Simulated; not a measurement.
**WN: course of a relaxation**

All numbers below come from DFT PBEsol, scalar-relativistic, plane waves, PAW. (420 eV cutoff, 6×6×6 k-mesh, Gaussian smearing of 0.10 eV, no spin polarisation)

What was changed: 8 of 8 Ta sites taken by W, cell and atoms relaxed.

Spin–orbit coupling is left out, which can shift energies with elements as heavy as these.

Command:

```bash
dft run input.yaml --threads 2 --pin off --max-ram 5120MiB --backend cpu --events-out ev --progress --plain --runs-dir out
```

Input:

```yaml
crystal:
  lattice:
    - [0.0, 0.0, 5.746363722]
    - [-5.6871694028, 1.0e-10, 0.0]
    - [2.8435847013, -4.9252331785, 0.0]
  atoms:
    - { symbol: W, position: [0.25, 0.3333333333, 0.1666666667] }
    - { symbol: W, position: [0.75, 0.3333333333, 0.1666666667] }
    - { symbol: W, position: [0.25, 0.3333333333, 0.6666666667] }
    - { symbol: W, position: [0.75, 0.3333333333, 0.6666666667] }
    - { symbol: W, position: [0.25, 0.8333333333, 0.1666666667] }
    - { symbol: W, position: [0.75, 0.8333333333, 0.1666666667] }
    - { symbol: W, position: [0.25, 0.8333333333, 0.6666666667] }
    - { symbol: W, position: [0.75, 0.8333333333, 0.6666666667] }
    - { symbol: "N", position: [0.0, 0.5, 0.0] }
    - { symbol: "N", position: [0.5, 0.5, 0.0] }
    - { symbol: "N", position: [0.0, 0.5, 0.5] }
    - { symbol: "N", position: [0.5, 0.5, 0.5] }
    - { symbol: "N", position: [0.0, 0.0, 0.0] }
    - { symbol: "N", position: [0.5, 0.0, 0.0] }
    - { symbol: "N", position: [0.0, 0.0, 0.5] }
    - { symbol: "N", position: [0.5, 0.0, 0.5] }
basis:
  ecutwfc: 420
kpoints:
  mp_grid: { grid: [6, 6, 6] }
hamiltonian:
  xc: pbesol
scf:
  occupations: { method: gaussian, width: 0.1 }
output:
  forces: true
  stress: true
  eigenvalues: true
relax:
  adjacent_minimum: "off"
  f_tol: 0.015
  max_steps: 60
  cell: { stress_tol: 0.15 }
```

F is the free energy. Steps run on the plane waves of an earlier cell, but the last one, and at times one on the way, on a freshly chosen basis, so a repeated geometry can differ a little in energy.

Steps:

| step | F − F(1) (eV) | largest force component (eV/Å) | V (Å³/atom) | P (GPa) |
| --- | --- | --- | --- | --- |
| 1 | 0.0000 | 0.000 | 10.060 | -0.02 |
| 2 | -0.0003 | 0.000 | 10.055 | 0.12 |
| 3 | -0.0002 | 0.000 | 10.059 | -0.02 |
| 4 | -0.0003 | 0.000 | 10.059 | -0.02 |

Relaxed structure:

```xyz
16
Lattice="0.0000 0.0000 5.7509 -5.6847 0.0000 0.0000 2.8423 -4.9231 0.0000" Properties=species:S:1:pos:R:3 pbc="T T T"
W    -1.4212   -0.8205    1.4377
W    -1.4212   -0.8205    4.3132
W     0.0000   -3.2821    1.4377
W     0.0000   -3.2821    4.3132
W    -4.2635   -0.8205    1.4377
W    -4.2635   -0.8205    4.3132
W    -2.8423   -3.2821    1.4377
W    -2.8423   -3.2821    4.3132
N    -2.8423    0.0000    0.0000
N    -2.8423    0.0000    2.8754
N    -1.4212   -2.4615    0.0000
N    -1.4212   -2.4615    2.8754
N     0.0000    0.0000    0.0000
N     0.0000    0.0000    2.8754
N     1.4212   -2.4615    0.0000
N     1.4212   -2.4615    2.8754
```

It takes space group P-6m2 (No. 187, hexagonal). The conventional cell has a = 2.842 Å, b = 2.842 Å, c = 2.875 Å, α = 90.00°, β = 90.00°, γ = 120.00°. W (site symmetry -6m2) is surrounded by 6 N at 2.18 Å. N (site symmetry -6m2) is surrounded by 6 W at 2.18 Å.

The run converged. The run took 110 s on 2 threads of AMD EPYC 7R43 64-Core Processor (Zen 3) (shared host), peak memory 0.69 GiB.